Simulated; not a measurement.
A 6-atom cell of WN2 (P6_3/mmc) from a materials database was relaxed with 4 functionals in a PAW code, cell and atoms free, the symmetry of the start kept (meshes: PBE 12×12×4, r2SCAN 12×12×4, PBEsol 12×12×4, LDA 12×12×4). No spin polarisation and no zero-point or thermal motion.

The r2SCAN result:
```
W N
1.0
     2.91597    0.00000    0.00000
    -1.45799    2.52530    0.00000
     0.00000    0.00000    7.74671
W N
2 4
Direct
  0.33333 0.66667 0.75000
  0.66667 0.33333 0.25000
  0.00000 0.00000 0.90951
  0.00000 0.00000 0.09049
  0.00000 0.00000 0.40951
  0.00000 0.00000 0.59049
```

The symmetry is P6_3/mmc (No. 194, hexagonal); a = 2.916 Å, c = 7.747 Å in the conventional setting, 9.51 Å³ an atom. Around W lie 6 N at 2.09 Å and 6 W at 2.92 Å; around N lie 1 N at 1.40 Å and 3 W at 2.09 Å.

(1) Order the functionals by the relaxed volume, smallest first.
A. PBEsol
B. LDA
C. r2SCAN
D. PBE

(2) What lattice does LDA give?

(3) How does the cell change with PBEsol?

(4) Held at the r2SCAN cell, what mean stress do LDA and PBE find, and does its sign point to their own minimum?

## Answers

(1) B (9.24 Å³/atom), A (9.40 Å³/atom), C (9.51 Å³/atom), D (9.65 Å³/atom).

(2) a = 2.883 Å, c = 7.696 Å; the volume differs by -2.9 % from r2SCAN's. W is surrounded by 6 N at 2.07 Å and 6 W at 2.88 Å; N is surrounded by 1 N at 1.38 Å and 3 W at 2.07 Å.

(3) a = 2.902 Å, c = 7.740 Å; the volume differs by -1.1 % from r2SCAN's. W is surrounded by 6 N at 2.08 Å and 6 W at 2.90 Å; N is surrounded by 1 N at 1.40 Å and 3 W at 2.08 Å.

(4) Yes. LDA -10.62 GPa, and its relaxed volume is -2.9 % from r2SCAN's; PBE +5.81 GPa, and its relaxed volume is +1.5 % from r2SCAN's. Compression counts positive, so a positive stress asks for a larger cell.

Wall times with 6 atoms in the input: LDA single point, 2.1 s; PBE band structure, 3.9 s; LDA relaxation, 12 s; PBEsol relaxation, 13 s; PBE relaxation, 15 s; r2SCAN relaxation, 22 s. They ran on 4 threads of Arm Neoverse V1. Launch command: `dft run input.yaml --threads 4 --pin off --max-ram 5529MiB --backend cpu --events-out ev --progress --plain --runs-dir out`. Each time covers all that its run computed. The hosts were shared, so the times are rough. The program was a development build.
